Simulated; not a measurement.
SnO2 (rutile structure)

**What was measured.** A measured cell of tetragonal SnO2 (space group P4_2/mnm), temperature not stated, from the Crystallography Open Database (1997, doi:10.1107/S0108768197001468), has a, c = 4.737, 3.186 Å and 11.92 Å³/atom.

Computed with an electronic-structure code (plane waves, PAW, 420 eV cutoff): PBE, scalar-relativistic, no spin polarisation, 6×6×10 k-mesh, Gaussian smearing of 0.05 eV. The datasets are the program's generated set soft_2.

```cif
data_structure
_symmetry_space_group_name_H-M 'P 1'
_symmetry_Int_Tables_number 1
_cell_length_a 4.8276
_cell_length_b 4.8276
_cell_length_c 3.2381
_cell_angle_alpha 90.000
_cell_angle_beta 90.000
_cell_angle_gamma 90.000
_cell_volume 75.47
loop_
_atom_site_label
_atom_site_type_symbol
_atom_site_fract_x
_atom_site_fract_y
_atom_site_fract_z
_atom_site_occupancy
Sn1 Sn 0.00000 0.00000 0.00000 1
Sn2 Sn 0.50000 0.50000 0.50000 1
O1 O 0.30658 0.30658 0.00000 1
O2 O 0.80658 0.19342 0.50000 1
O3 O 0.19342 0.80658 0.50000 1
O4 O 0.69342 0.69342 0.00000 1
```

The start was a prototype's sites filled with these elements; the Crystallography Open Database holds the compound in this structure.

The geometry was relaxed with PBE and stays fixed; the gap of the first row includes a band path, the others are on their meshes. A negative pressure means that the level wants a smaller cell.

```json
{"level": "PBE", "k-mesh": "6×6×10", "gap (eV)": "0.68", "P (GPa)": "0.0", "rough cost (core-min)": "–"}
{"level": "LDA", "k-mesh": "6×6×10", "gap (eV)": "0.53", "P (GPa)": "-10.7", "rough cost (core-min)": "0.15"}
{"level": "HSE06", "k-mesh": "4×4×6", "gap (eV)": "2.38", "P (GPa)": "-9.0", "rough cost (core-min)": "1.2"}
{"level": "PBE with spin–orbit coupling", "k-mesh": "6×6×10", "gap (eV)": "0.69", "P (GPa)": "0.0", "rough cost (core-min)": "1.4"}
```

**Question.** What do the gap and the pressure become under PBEsol (6×6×10)?

**Answer.** Gap 0.59 eV, pressure -5.8 GPa; cost about 9 core-seconds.

**Question.** Give the gap and the pressure for r²SCAN (6×6×10, 500 eV).

**Answer.** Gap 1.33 eV, pressure -7.6 GPa; cost roughly 22 core-seconds.

**Why the levels differ.**

To first order a pressure P at this geometry moves the equilibrium volume by ΔV/V ≈ P/B0, with B0 = 166 GPa from PBE's equation of state: r²SCAN −7.61/166.4 = −4.6 %, about 12.0 Å³/atom; PBEsol −5.80/166.4 = −3.5 %, about 12.1 Å³/atom; LDA −10.71/166.4 = −6.4 %, about 11.8 Å³/atom; HSE06 −9.01/166.4 = −5.4 %, about 11.9 Å³/atom (from 12.58). These are estimates, not relaxations, and those over 6 % overshoot where the cell shrinks, since it stiffens.

The database's cell has 11.92 Å³/atom; among these estimates HSE06 comes closest.

The pressures rise from LDA over PBEsol to PBE. The gradient terms favour an uneven density and so weaken the binding; PBEsol's are smaller than PBE's, and LDA has none.

Spin–orbit coupling leaves the gap on the mesh nearly as it is, so the states at the edges carry little orbital momentum on heavy atoms, or both edges shift alike.

HSE06 widens the gap from 0.68 to 2.38 eV (meshes differ): its quarter of short-range exact exchange removes part of the self-interaction that holds occupied states too high in PBE.

**Comparison.** The computed cell (4.828, 3.238 Å, 12.58 Å³/atom) differs from the database's by +5.5 % in volume, about +1.8 % in length. PBE usually overestimates volumes, but by less than this. The database's entry may also be off.

Kohn–Sham gaps of semilocal functionals lie under measured ones, often by a third or more.

The hybrid's mesh is coarser. The hybrid's pressure is less tightly converged. Pressures are a third of the stress tensor's trace; costs are rough, on shared cores (Arm Neoverse V2).
